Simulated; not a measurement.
# Calculated gradients around a point defect for HfO2 with boron replacing Hf

Defect: boron replacing Hf, cell charge -1, 24 atoms; a supercell of HfO2 (fluorite type, Fm-3m) built from an entry of the Crystallography Open Database (COD), with the ions relaxed around the defect (PBE, within the symmetry of the start).

```cif
data_Hf7BO16
_symmetry_space_group_name_H-M 'Fm-3m'
_symmetry_Int_Tables_number 225
_cell_length_a 10.2300
_cell_length_b 10.2300
_cell_length_c 10.2300
_cell_angle_alpha 90.000
_cell_angle_beta 90.000
_cell_angle_gamma 90.000
loop_
_atom_site_label
_atom_site_type_symbol
_atom_site_symmetry_multiplicity
_atom_site_Wyckoff_symbol
_atom_site_fract_x
_atom_site_fract_y
_atom_site_fract_z
B B 4 a 0.0000 0.0000 0.0000
Hf2 Hf 24 d 0.2500 0.2500 0.0000
Hf8 Hf 4 b 0.5000 0.5000 0.5000
O9 O 32 f 0.1235 0.1235 0.1235
O12 O 32 f 0.6248 0.3752 0.3752
```

One atom of each set is listed; the run and its k-mesh use a cell of 24 atoms with edges of 7.23, 7.23, 7.23 Å.

Computed with an electronic-structure code: DFT, PBE, plane waves and PAW, scalar-relativistic, 420 eV cutoff, Γ-centred 3×3×3 k-points, Fermi–Dirac smearing 0.01 eV, cell charge -1.

C_Q = eQV_zz/h, which is 24.18 MHz for Q = 1 b and V_zz = 10²¹ V/m²; η = (V_xx − V_yy)/V_zz.

Moments used: Q(11B) = 40.59 mb; Q(17O) = -25.58 mb; Q(177Hf) = 3365 mb.

Task: What gradients do the nuclei at and around the defect feel?

Result: The run is not spin-polarised.

```json
{"site": "B", "atoms alike": "1", "distance (Å)": "0.00", "V_zz (10²¹ V/m²)": "0.00", "η": "–", "C_Q (MHz)": "0"}
{"site": "O9", "atoms alike": "8", "distance (Å)": "2.19", "V_zz (10²¹ V/m²)": "4.25", "η": "0.00", "C_Q (MHz)": "-2.63"}
{"site": "Hf2", "atoms alike": "6", "distance (Å)": "3.62", "V_zz (10²¹ V/m²)": "-6.53", "η": "0.20", "C_Q (MHz)": "-531"}
{"site": "O12", "atoms alike": "8", "distance (Å)": "4.24", "V_zz (10²¹ V/m²)": "0.83", "η": "0.00", "C_Q (MHz)": "-0.511"}
{"site": "Hf8", "atoms alike": "1", "distance (Å)": "5.12", "V_zz (10²¹ V/m²)": "0.00", "η": "–", "C_Q (MHz)": "0"}
```

In the pure host every site is cubic and has no gradient, so all of these come from the defect and its images.

The impurity has 8 O at 2.19 Å, 12 Hf at 3.62 Å.

The defect repeats with the cell of 24 atoms, so it feels its images. Hf2, O12 and Hf8 lie about as near to a second image as to the first, so V_zz and η there (zeros too) aren't those beside a lone defect. The relaxation keeps the site symmetry m-3m of the start, so the impurity can't leave its site; a start off the site could end lower. The symmetry of the start holds B at 2.19 Å from its nearest O, well beyond a usual B–O bond (about 1.5 Å). This is probably a saddle point: let free, the atom would likely move off the site and bind to fewer neighbours, so the values at and beside it aren't those of the real defect. This high-symmetry form of HfO2 is unstable when cold, to shifts of the oxygen columns, towards the tetragonal form. The symmetry of the cell holds that distortion back, wholly or in part, and it would change the field gradients, the more the larger the distortion. A uniform background compensates the cell's charge. Without spin–orbit coupling the gradients at and beside Hf can be off by some per cent, at some sites by more. With a gap of 0.7 eV on this mesh, small gradients can still move by 0.1 × 10²¹ V/m² or more as the k-mesh gets denser. The cell keeps the host's lattice, and with the defect in it the PBE pressure is -10 GPa (in a charged cell this depends on the convention for the mean potential).

The relaxation (3 steps) took 28 s of wall time (28 s of CPU time) and 0.77 GiB at its peak, on 1 thread of Intel Xeon 6975P-C (Granite Rapids) (x86_64; 4 cores open to the job, memory cap 3.0 GiB, no GPU), a shared host with a load of 0.8 a core.
